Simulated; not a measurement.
ScAl: the effect of Hubbard term

Crystal: ScAl.

```xyz
2
Lattice="3.3703 0.0000 0.0000 0.0000 3.3703 0.0000 0.0000 0.0000 3.3703" Properties=species:S:1:pos:R:3 pbc="T T T"
Sc    1.6852    1.6852    1.6852
Al    0.0000    0.0000    0.0000
```

The cell comes from a database or a generator and needn't be the stable form of this composition.

Alike in all runs:

```yaml
Program: an electronic-structure code
Task: single point
Functional: PBE
Potentials_or_basis: built-in PAW
Cutoff: "420 eV (not typed: the program's choice for these potentials)"
k_mesh: 8 × 8 × 8
Occupations: fermi-dirac, width 0.05 eV
Spin: no spin polarisation
Hubbard_projectors: ortho-atomic (the default)
Double_counting: fll (the default)
```

| Hubbard term | pressure (GPa) |
| --- | --- |
| none | 0.6 |
| Sc d U = 2 eV | 3.1 |
| Sc d U = 3 eV | ? |
| Sc d U = 4 eV | 5.9 |
| Sc d U = 5 eV | 7.5 |
| Sc d U = 6 eV | 9.4 |
| Sc d U = 8 eV | 13.6 |

What does the run with Hubbard term Sc d U = 3 eV give?

Pressure 4.5 GPa.

Worked out: A parabola through the other rows of the pressure, of slope 1.46 GPa per eV there, gives 4.4 GPa, against the run's 4.5.

Caveats: U without spin polarisation on a metal has little footing (some runs); the U is typed as a test and isn't derived for this compound (some runs).

Wall-clock times with 2 atoms in the input: PBE single point, 0.77 s; PBE+U single point (6 runs), 1.1 to 1.4 s each. They ran on 2 threads of Arm Neoverse V1. The times give a sense of scale, and aren't a controlled comparison. The hosts were shared, so the times are rough. The program was a development build.
